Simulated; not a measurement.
Two-dimensional strain map in K3IO

Level of theory: DFT PBEsol, scalar-relativistic, plane waves, PAW. The runs took a 420 eV cutoff, a Γ-centred 6×6×6 mesh and Gaussian smearing (0.05 eV). Spin–orbit coupling is left out, which matters for the heavy elements here. No spin polarisation. Energies are free energies at this smearing, counted from the undisturbed cell; pressure is positive in compression.

Reference structure (as given, not relaxed at this level; it stands at -0.3 GPa, and it needn't be the usual structure):

```
K I O
1.0
     5.28300    0.00000    0.00000
     0.00000    5.28300    0.00000
     0.00000    0.00000    5.28300
K I O
3 1 1
Direct
  0.50000 0.00000 0.00000
  0.00000 0.50000 0.00000
  0.00000 0.00000 0.50000
  0.50000 0.50000 0.50000
  0.00000 0.00000 0.00000
```

The cell is strained by p along both x and y and by q along z, fractional coordinates fixed. Points are written (p, q).

Energy above the undisturbed cell in meV/atom (a dash: not computed):

```csv
p \ q,-0.030,0.000,0.030
-0.030,12.3,6.5,7.9
0.000,2.4,0.0,4.5
0.030,9.8,10.5,–
```

Pressure in GPa:

```
 p \ q  -0.030  0.000  0.030
-0.030     2.0    1.2    0.5
 0.000     0.4   -0.3   -0.8
 0.030    -0.7   -1.3      –
```

Gap on the k-mesh in eV:

| p \ q | -0.030 | 0.000 | 0.030 |
| --- | --- | --- | --- |
| -0.030 | 1.27 | 1.15 | 1.04 |
| 0.000 | 1.05 | 1.08 | 0.98 |
| 0.030 | 0.85 | 0.90 | – |

Timing: 8 of the runs behind this (PBEsol single point; inputs of 5 atoms) needed 9.9 to 21 s of wall time each (median 19 s), on one thread (processor not recorded). Launch command: `dft run input.yaml --threads 1 --pin off --max-ram 1228MiB --backend cpu --events-out ev --progress --plain --runs-dir out`. The program was a development build.
